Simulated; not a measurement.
# NaLaMgWO₆: field gradients at two levels of theory

Cell: a Materials Project structure (computed, not necessarily an observed phase), taken as it stands.

Space group P4/nmm:1 (No. 129); a = 5.6035, c = 8.0198 Å.

| site | Wyckoff | site symmetry | x | y | z |
| --- | --- | --- | --- | --- | --- |
| Na | 2b | -4m2 | 0.0000 | 0.0000 | 0.5000 |
| La | 2a | -4m2 | 0.0000 | 0.0000 | 0.0000 |
| Mg | 2c | 4mm | 0.0000 | 0.5000 | 0.2552 |
| W | 2c | 4mm | 0.0000 | 0.5000 | 0.7431 |
| O9 | 8j | ..m | 0.2435 | 0.2565 | 0.7704 |
| O11 | 2c | 4mm | 0.0000 | 0.5000 | 0.9965 |
| O13 | 2c | 4mm | 0.0000 | 0.5000 | 0.5099 |

One atom of each set is listed.

First run. Level of theory: DFT, PBE, plane waves and PAW, scalar-relativistic, 420 eV cutoff, Γ-centred 4×4×3 k-points, Fermi–Dirac smearing 0.02 eV.

```csv
site,V_zz (10²¹ V/m²),η
Na,0.17,0.00
La,0.69,0.00
Mg,0.012,0.00
W,-2.24,0.00
O9,-1.05,0.62
O11,0.73,0.00
O13,-0.96,0.00
```

Second run. The same atoms and settings, except that the functional is r2SCAN and the cutoff is 500 eV.

Task: What does the second run give?

Result: 

```
site   V_zz     η  change of V_zz
  Na   0.19  0.00           +0.02
  La   0.33  0.00           -0.36
  Mg  0.024  0.00           +0.01
   W  -2.13  0.00           +0.11
  O9  -1.14  0.84           -0.09
 O11   1.01  0.00           +0.28
 O13  -0.88  0.00           +0.08
```

The largest change of V_zz is on La, from 0.69 to 0.33. In per cent, |V_zz| changes by -53 on La, -5 on W, -8 to +38 on O (all sites that start above 0.5). Where |V_zz| stays above 0.1, η moves most on O9, from 0.62 to 0.84.

Without spin–orbit coupling the gradients at and beside W can be off by some per cent, at some sites by more.
For the first run: The largest force is 0.9 eV/Å, so the atoms aren't at the calculated equilibrium and relaxing them would move these values.
For the second run: At this cell the r2SCAN pressure is -8 GPa, so with r2SCAN the cell would shrink if it were relaxed. The entry's cell may itself be off. The largest force is 1.3 eV/Å, so the atoms aren't at the calculated equilibrium and relaxing them would move these values.

Time and hardware: of two timed runs behind this (inputs of 20 atoms), the shorter took 30 s of wall time and the longer 65 s, on one thread of Arm Neoverse V2. Launch command: `dft run input.yaml --threads 1 --pin off --max-ram 2560MiB --backend cpu --events-out ev --progress --plain --runs-dir out`. The hosts were shared with other jobs. The program was a development build.
